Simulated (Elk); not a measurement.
**NdN: levels along high-symmetry lines**

```
Nd N
1.0
     0.00000    2.56600    2.56600
     2.56600    0.00000    2.56600
     2.56600    2.56600    0.00000
Nd N
1 1
Direct
  0.50000 0.50000 0.50000
  0.00000 0.00000 0.00000
```

Atoms are numbered in the order listed.

The geometry is COD entry 1537963, unchecked; take it as a test cell.

Semilocal functionals without a Hubbard term describe localised f shells poorly; where the shell is localised, the real material differs.

Runs of this kind can end on a higher state of the open shell or of the magnetic order, so this needn't be the ground state of the method.

Spin–orbit coupling is left out, though it moves levels of the heavy atoms by tenths of an eV or more.

Level of theory: DFT, PBE, all-electron APW+lo, Dirac cores, scalar-relativistic bands (Elk 11.2.3 with local patches).

The runs use a Γ-centred 10×10×10 k mesh, Fermi–Dirac smearing of 0.0272 eV, R·Kmax = 8 on the mean sphere radius, lmax = 10, spin-polarised from start moments Nd1 up, ending with a cell moment of 3.00 μB; no run of a second program bears this one out, and levels, gaps and moments can depend on Elk's basis and start.

Points in fractions of the reciprocal vectors of this cell: Γ (0, 0, 0), X (0.5, 0, 0.5), U (0.625, 0.25, 0.625), K (0.375, 0.375, 0.75), L (0.5, 0.5, 0.5), W (0.5, 0.25, 0.75). The path joins them by straight lines in the order Γ–X–U–K–Γ–L–W–X; legs that retrace an earlier one aren't tabulated. Energies are in eV from the Fermi level.

(1) List the spin-down levels at X between -14 and 8 eV.

(2) List the spin-up levels at U between -14 and 8 eV.

(3) List the spin-down levels at Γ between -14 and 8 eV.

(4) What is the band gap?

Answers

(1) -12.88, -0.92, -0.91, -0.84, 0.01, 1.78, 1.93, 2.08, 2.12, 2.41, 2.87, 2.95, 6.63, 7.09.

(2) -12.07, -2.30, -1.79, -1.17, -0.44, -0.36, -0.05, 0.28, 0.36, 0.67, 0.82, 2.15, 5.63, 6.63, 6.91.

(3) -12.87, -1.18, -1.16, -1.16, 1.42, 2.59, 2.66, 2.72, 2.77, 2.79, 2.85, 2.96, 2.97, 2.97, 3.70, 5.09, 5.11.

(4) None at this level of theory (metallic, semimetallic, or a small gap that the functional closes).

Time and hardware: the Elk run behind this (2 atoms in its input) took 2.4 min (wall time) on one thread (processor not recorded). Launch command: `OMP_NUM_THREADS=1 elk`.
